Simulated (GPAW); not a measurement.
# ZrC (Fm-3m) in GPAW: further runs

Aim: see how the results for ZrC move with the level of theory and the settings. Levels: PBE, r2SCAN+D4. Tasks: equation of state.

All numbers are computed with GPAW 26.7.0; they aren't measurements. Logs are shortened: lines on timing, memory, paths and dates and some standing lists are left out, and cuts for length are marked. The log counts tension as positive stress, the text compression.

## 1. The crystal as given

It takes space group Fm-3m (No. 225, cubic). Conventional cell: a = 4.730 Å, b = 4.730 Å, c = 4.730 Å, α = 90.00°, β = 90.00°, γ = 90.00°. Zr (site symmetry m-3m) is surrounded by 6 C at 2.37 Å. C (site symmetry m-3m) has 6 Zr at 2.37 Å as nearest neighbours.

## 2. Equation of state, PBE

File run.py:

```python
from ase.eos import EquationOfState
from ase.io import Trajectory, read
from ase.units import GPa
from gpaw import GPAW, PW, setup_paths

setup_paths.insert(0, '.')

atoms = read('ZrC.xyz')

traj = Trajectory('eos.traj', 'w')
volumes, energies = [], []
for x in [0.94, 0.96, 0.98, 1.0, 1.02, 1.04, 1.06]:
    a = atoms.copy()
    a.set_cell(atoms.cell * x**(1 / 3), scale_atoms=True)
    calc = GPAW(mode=PW(800),
                xc='PBE',
                kpts={'size': (8, 8, 8), 'gamma': True},
                occupations={'name': 'fermi-dirac', 'width': 0.05},
                setups={'C': 'jth', 'Zr': 'jth'},
                nbands=-10,
                convergence={'density': 1e-05, 'energy': 1e-05},
                maxiter=150,
                txt=f'eos-{x:.2f}.txt')
    a.calc = calc
    energies.append(a.get_potential_energy(force_consistent=True))
    volumes.append(a.get_volume())
    p = -a.get_stress()[:3].mean() / GPa
    calc.write(f'eos-{x:.2f}.gpw')
    traj.write(a)
    print(f'{x:.2f} {volumes[-1]:10.4f} A^3 {energies[-1]:14.6f} eV {p:9.3f} GPa', flush=True)

v0, e0, B = EquationOfState(volumes, energies, eos='birchmurnaghan').fit()
print(f'V0 = {v0:.4f} A^3, E0 = {e0:.6f} eV, B0 = {B / GPa:.2f} GPa')
```

File ZrC.xyz:

```xyz
2
Lattice="0.0000000000 2.3650000000 2.3650000000 2.3650000000 0.0000000000 2.3650000000 2.3650000000 2.3650000000 0.0000000000" Properties=species:S:1:pos:R:3 pbc="T T T"
Zr     2.3650000000      2.3650000000      2.3650000000
C      0.0000000000      0.0000000000      0.0000000000
```

Potentials or basis: JTH PAW 2.0, PBE, pw.

Started as:

```console
$ OMP_NUM_THREADS=1 python run.py
```

Standard output:

```text
__  _  _
 | _ |_)|_||  |
 |__||  | ||/\| - 26.7.0

Input parameters:
  mode=PW(ecut=800.0),
  convergence={'density': 1e-05, 'energy': 1e-05},
  kpts=MonkhorstPack(size=(8, 8, 8), gamma=True),
  maxiter=150,
  nbands=-10,
  occupations=Occupations(name='fermi-dirac', width=0.05),
  setups={'C': 'jth', 'Zr': 'jth'},
  xc=XC(name='PBE')

Diagonalizing LCAO Hamiltonian
Converting LCAO to pw mode

               Zr

       C

Atoms  # Å, Bohr magnetons
|   | symbol |        x |        y |        z |    initial magnetic moments |
|---|--------|----------|----------|----------|-----------------------------|
| 0 |     Zr | 2.316721 | 2.316721 | 2.316721 | ( 0.0000,  0.0000,  0.0000) |
| 1 |      C | 0.000000 | 0.000000 | 0.000000 | ( 0.0000,  0.0000,  0.0000) |

Unit cell  # Å
| periodic |        x |        y |        z |  lengths |    angles |
|----------|----------|----------|----------|----------|-----------|
|      yes | 0.000000 | 2.316721 | 2.316721 | 3.276338 | 60.000000 |
|      yes | 2.316721 | 0.000000 | 2.316721 | 3.276338 | 60.000000 |
|      yes | 2.316721 | 2.316721 | 0.000000 | 3.276338 | 60.000000 |

Number of symmetries: 48
Symmetry operations  # r_c * U_cc + t_c -> r_c
|    | kind |            matrix            |
|----|------|------------------------------|
|  0 |  σ   |  1, 0, 0,  1, 0,-1,  1,-1, 0 |
|  1 |  C2  |  1, 0, 0,  1,-1, 0,  1, 0,-1 |
|  2 |  E   |  1, 0, 0,  0, 1, 0,  0, 0, 1 |
|  3 |  σ   |  1, 0, 0,  0, 0, 1,  0, 1, 0 |
|  4 |  C4  |  1, 0,-1,  1, 0, 0,  1,-1, 0 |
|  5 |  S6  |  1, 0,-1,  1,-1, 0,  1, 0, 0 |
|  6 |  σ   |  1, 0,-1,  0, 1,-1,  0, 0,-1 |
|  7 |  C3  |  1, 0,-1,  0, 0,-1,  0, 1,-1 |
|  8 |  S6  |  1,-1, 0,  1, 0, 0,  1, 0,-1 |
|  9 |  C4  |  1,-1, 0,  1, 0,-1,  1, 0, 0 |
| 10 |  C3  |  1,-1, 0,  0,-1, 1,  0,-1, 0 |
| 11 |  σ   |  1,-1, 0,  0,-1, 0,  0,-1, 1 |
| 12 |  σ   |  0, 1, 0,  1, 0, 0,  0, 0, 1 |
| 13 |  C4  |  0, 1, 0,  0, 1,-1, -1, 1, 0 |
| 14 |  C3  |  0, 1, 0,  0, 0, 1,  1, 0, 0 |
| 15 |  S6  |  0, 1, 0, -1, 1, 0,  0, 1,-1 |
| 16 |  C2  |  0, 1,-1,  1, 0,-1,  0, 0,-1 |
| 17 |  σ   |  0, 1,-1,  0, 1, 0, -1, 1, 0 |
| 18 |  S4  |  0, 1,-1,  0, 0,-1,  1, 0,-1 |
| 19 |  C4  |  0, 1,-1, -1, 1, 0,  0, 1, 0 |
| 20 |  C3  |  0, 0, 1,  1, 0, 0,  0, 1, 0 |
| 21 |  σ   |  0, 0, 1,  0, 1, 0,  1, 0, 0 |
| 22 |  S6  |  0, 0, 1,  0,-1, 1, -1, 0, 1 |
| 23 |  C4  |  0, 0, 1, -1, 0, 1,  0,-1, 1 |
| 24 |  S4  |  0, 0,-1,  1, 0,-1,  0, 1,-1 |
| 25 |  C3  |  0, 0,-1,  0, 1,-1,  1, 0,-1 |
| 26 |  C2  |  0, 0,-1,  0,-1, 0, -1, 0, 0 |
| 27 |  S6  |  0, 0,-1, -1, 0, 0,  0,-1, 0 |
| 28 |  S4  |  0,-1, 1,  1,-1, 0,  0,-1, 0 |
| 29 |  C4  |  0,-1, 1,  0, 0, 1, -1, 0, 1 |
| 30 |  C2  |  0,-1, 1,  0,-1, 0,  1,-1, 0 |
| 31 |  σ   |  0,-1, 1, -1, 0, 1,  0, 0, 1 |
| 32 |  C3  |  0,-1, 0,  1,-1, 0,  0,-1, 1 |
| 33 |  S6  |  0,-1, 0,  0, 0,-1, -1, 0, 0 |
| 34 |  S4  |  0,-1, 0,  0,-1, 1,  1,-1, 0 |
| 35 |  C2  |  0,-1, 0, -1, 0, 0,  0, 0,-1 |
| 36 |  C2  | -1, 1, 0,  0, 1, 0,  0, 1,-1 |
| 37 |  S6  | -1, 1, 0,  0, 1,-1,  0, 1, 0 |
| 38 |  S4  | -1, 1, 0, -1, 0, 1, -1, 0, 0 |
| 39 |  C3  | -1, 1, 0, -1, 0, 0, -1, 0, 1 |
| 40 |  S6  | -1, 0, 1,  0, 0, 1,  0,-1, 1 |
| 41 |  C2  | -1, 0, 1,  0,-1, 1,  0, 0, 1 |
| 42 |  C3  | -1, 0, 1, -1, 1, 0, -1, 0, 0 |
| 43 |  S4  | -1, 0, 1, -1, 0, 0, -1, 1, 0 |
| 44 |  C2  | -1, 0, 0,  0, 0,-1,  0,-1, 0 |
| 45 |  i   | -1, 0, 0,  0,-1, 0,  0, 0,-1 |
| 46 |  σ   | -1, 0, 0, -1, 1, 0, -1, 0, 1 |
| 47 |  C2  | -1, 0, 0, -1, 0, 1, -1, 1, 0 |

BZ-sampling:
  Number of BZ points: 512
  Number of IBZ points: 29

  Monkhorst-Pack size: [8, 8, 8]
  Monkhorst-Pack shift: [0.0625, 0.0625, 0.0625]

K-points  # in reciprocal-cell coordinates
|     |                                coordinates |     weight |
|-----|--------------------------------------------|------------|
|   0 | (  0.00000000,   0.00000000,   0.00000000) | 0.00195312 |
|   1 | (  0.12500000,   0.12500000,   0.00000000) | 0.01171875 |
|   2 | (  0.12500000,   0.12500000,   0.12500000) | 0.01562500 |
|   3 | (  0.25000000,   0.12500000,   0.12500000) | 0.02343750 |
|   4 | (  0.25000000,   0.25000000,   0.00000000) | 0.01171875 |
|   5 | (  0.25000000,   0.25000000,   0.12500000) | 0.04687500 |
|   6 | (  0.25000000,   0.25000000,   0.25000000) | 0.01562500 |
|   7 | (  0.37500000,   0.25000000,  -0.37500000) | 0.04687500 |
|   8 | (  0.37500000,   0.25000000,   0.12500000) | 0.04687500 |
|   9 | (  0.37500000,   0.25000000,   0.25000000) | 0.04687500 |
| ... |                                            |            |
|  28 | (  0.50000000,   0.50000000,   0.50000000) | 0.00781250 |

Plane wave coefficients: 1303
Cutoff: 800.0 eV

Spin-components: 1 (collinear spins)
Bands:           18
Projectors:      10
Spin-degeneracy: 2
Datatype:        complex128

Parallelization:
  kpt:    1
  domain: 1
  band:   1

Density:
  Valence electrons: 16.0
  Components: 1
  Grid points: [24 24 24]
  Charge: 0.0  # |e|

Potential:
  Grid points: [24 24 24]

species:
  Zr:
    name:    Zirconium
    Z:       40.0
    valence: 12
    core:    28
    charge:  0.0  # [|e|]
    compensation charges:
      type: bessel
      rc: 1.17  # [Å]
      lmax: 2
    cutoffs:
      filter: 1.17  # [Å]
      core: 1.62  # [Å]
    projectors
    | kind |    occ | energy [eV] | rcut [Å] |
    |------|--------|-------------|----------|
    |   4s |  2.000 |     -52.421 |    0.953 |
    |   5s |  1.000 |      -3.843 |    0.953 |
    |   4p |  6.000 |     -30.511 |    1.065 |
    |   5p |  0.000 |      -1.175 |    1.065 |
    |   4d |  3.000 |      -2.334 |    1.167 |
    |    d |        |       4.082 |    1.167 |

    Using partial waves for Zr as LCAO basis

  C:
    name:    Carbon
    Z:       6.0
    valence: 4
    core:    2
    charge:  0.0  # [|e|]
    compensation charges:
      type: sinc
      rc: 0.69  # [Å]
      lmax: 2
    cutoffs:
      filter: 0.80  # [Å]
      core: 1.16  # [Å]
    projectors
    | kind |    occ | energy [eV] | rcut [Å] |
    |------|--------|-------------|----------|
    |   2s |  2.000 |     -13.751 |    0.741 |
    |    s |        |      40.817 |    0.741 |
    |   2p |  2.000 |      -5.285 |    0.798 |
    |    p |        |      40.817 |    0.798 |

    Using partial waves for C as LCAO basis

Reference energy: -98947.454650  # eV

eigensolver:
  PPCG
  Converge bands: occupied
  niter=2

density mixing:
  MSR1-Mixer
  Pratt-step length: 0.05
  Maximum mixing coefficient: 0.75
  Old densities: 10
  SVD Regularization: 0.005
  Good broyden scale: 1.0
  Trust region scale: 1.0
  Backstep threshold: 4.0
  History deletion threshold: 6.0
  Fourier metric: weight=20.0, sigma=0.015

occupation numbers:
  Fermi-Dirac:
    width: 0.0500  # eV

poisson solver:
  ecut: 6400.0  # eV

xc functional:
  name: PBE with 2 nearest neighbor stencil

convergence criteria:
[... 6 lines left out ...]
|iter     | |      energy | eigst |  dens |
|---------|-|-------------|-------|-------|
|iter:   1| |  -22.961710 | -0.69 |       |
|iter:   2| |  -21.871846 | -2.36 | -0.70 |
|iter:   3| |  -19.416110 | -1.23 | -0.77 |
|iter:   4| |  -19.399295 | -2.77 | -1.49 |
|iter:   5| |  -19.397173 | -3.03 | -1.72 |
|iter:   6| |  -19.396951 | -4.45 | -2.71 |
|iter:   7| |  -19.396973 | -6.05 | -3.16 |
|iter:   8| |  -19.396974c| -7.15 | -3.84 |
|iter:   9| |  -19.396974c| -7.95c| -4.98 |
|iter:  10| |  -19.396974c| -8.77c| -5.60c|

Converged in 10 steps
Energy contributions relative to reference atoms: (reference = -98947.454650)

Energy contributions:
  Kinetic:          25.430720
  Coulomb:         -29.217601
  Zero:             -0.137391
  External:          0.000000
  Xc:              -15.471280
  Entropy:          -0.002844
  Spinorbit:         0.000000
  ----------------------------
  Free energy:     -19.398396
  Extrapolated:    -19.396974

dipole moment: (-10.344114, -10.344114, -10.344114)  # |e|*Ang

Fermi level: 9.695
Eigenvalues  # (at kpt = [0.000, 0.000, 0.000])
| band index |      eig [eV] | occ [0-2] |
|------------|---------------|-----------|
|          0 |       -38.204 |     2.000 |
|          1 |       -15.889 |     2.000 |
|          2 |       -15.889 |     2.000 |
|          3 |       -15.889 |     2.000 |
|          4 |        -1.720 |     2.000 |
|          5 |        10.686 |     0.000 |
|          6 |        10.686 |     0.000 |
|          7 |        10.686 |     0.000 |
|          8 |        10.843 |     0.000 |
|          9 |        10.843 |     0.000 |
|         10 |        10.843 |     0.000 |
|         11 |        12.672 |     0.000 |
|         12 |        12.672 |     0.000 |
|        ... |               |           |
|         17 |        32.951 |     0.000 |

No gap
No difference between direct/indirect transitions

Stress tensor  # eV/Ang^3
|         x |         y |         z |
|-----------|-----------|-----------|
| -0.071753 | -0.000000 | -0.000000 |
| -0.000000 | -0.071753 |  0.000000 |
| -0.000000 |  0.000000 | -0.071753 |

# Writing to eos-0.94.gpw (mode='')
```

stdout:

```text
0.94    24.8686 A^3     -19.398396 eV    11.496 GPa
0.96    25.3977 A^3     -19.427365 eV     6.053 GPa
0.98    25.9268 A^3     -19.439680 eV     1.133 GPa
1.00    26.4560 A^3     -19.437756 eV    -3.293 GPa
1.02    26.9851 A^3     -19.420314 eV    -7.286 GPa
1.04    27.5142 A^3     -19.392863 eV   -10.871 GPa
1.06    28.0433 A^3     -19.351619 eV   -14.123 GPa
V0 = 26.0988 A^3, E0 = -19.440587 eV, B0 = 217.64 GPa
```

eos-0.96.txt:

```text
SCF iterations
|iter     | |      energy | eigst |  dens |
|---------|-|-------------|-------|-------|
|iter:   1| |  -23.023093 | -0.70 |       |
|iter:   2| |  -21.917462 | -2.36 | -0.69 |
|iter:   3| |  -19.447355 | -1.23 | -0.76 |
|iter:   4| |  -19.428724 | -2.75 | -1.48 |
|iter:   5| |  -19.426170 | -3.00 | -1.71 |
[... 38 lines left out ...]
|         11 |        12.369 |     0.000 |
|         12 |        12.369 |     0.000 |
|        ... |               |           |
|         17 |        32.315 |     0.000 |

No gap
No difference between direct/indirect transitions

Stress tensor  # eV/Ang^3
|         x |         y |         z |
|-----------|-----------|-----------|
| -0.037781 |  0.000000 |  0.000000 |
|  0.000000 | -0.037781 |  0.000000 |
|  0.000000 |  0.000000 | -0.037781 |

# Writing to eos-0.96.gpw (mode='')
```

Wall time 2.1 min (1 thread of Arm Neoverse V1, shared host); peak memory 0.25 GiB.

Results:

```yaml
Equilibrium_volume: 13.05 Å³/atom
Bulk_modulus: 218 GPa
Pressure_derivative_of_the_bulk_modulus: "3.3 (rough: it moves with the points fitted)"
```

Energy against volume, from the lowest point:
| volume (Å³/atom) | energy (meV/atom) |
| --- | --- |
| 12.434 | 20.64 |
| 12.699 | 6.16 |
| 12.963 | 0.00 |
| 13.228 | 0.96 |
| 13.493 | 9.68 |
| 13.757 | 23.41 |
| 14.022 | 44.03 |

Caveat: the program truncates these outside data sets.

[end of part 1 of 2]
